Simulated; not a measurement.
## MgZnO2: what changed settings do

All trials start from this input:

```yaml
crystal:
  lattice:
    - [1.5218139929, 0.8786197184, 4.9464700837]
    - [-1.5218139929, 0.8786197184, 4.9464700837]
    - [0.0, -1.7572394369, 4.9464700837]
  atoms:
    - { symbol: Mg, position: [0.0, 0.0, 0.0] }
    - { symbol: Zn, position: [0.5, 0.5, 0.5] }
    - { symbol: O, position: [0.252913, 0.252913, 0.252913] }
    - { symbol: O, position: [0.747087, 0.747087, 0.747087] }
basis:
  ecutwfc: 420
kpoints:
  mp_grid: { grid: [9, 9, 9] }
hamiltonian:
  xc: pbe
scf:
  occupations: { method: gaussian, width: 0.1 }
output:
  forces: true
  stress: true
  eigenvalues: true
```

Command:

```bash
dft run input.yaml --threads 1 --pin off --max-ram 1331MiB --backend cpu --events-out ev --progress --plain --runs-dir out
```

The run converges in 6 SCF iterations on 85 irreducible k-points: pressure -0.60 GPa, largest force 0.081 eV/Å, gap on the sampled k-points 2.40 eV.

Settings here are deliberately varied, not converged. Each trial's input is given as a difference from the reference's; energies are extrapolated to zero smearing where there is one, and pressure is positive in compression.

Problem. Trial 1:

```diff
 hamiltonian:
-  xc: pbe
+  xc: lda
```

How does this run end?

Solution. The run converges in 6 SCF iterations on 85 irreducible k-points: pressure -12.67 GPa, largest force 0.277 eV/Å, gap on the sampled k-points 2.34 eV.

Wall-clock times with 4 atoms in the input: LDA single point, 3.2 s; PBE single point, 3.3 s. They ran on one thread (processor not recorded). This isn't a like-for-like benchmark. The program was a development build.
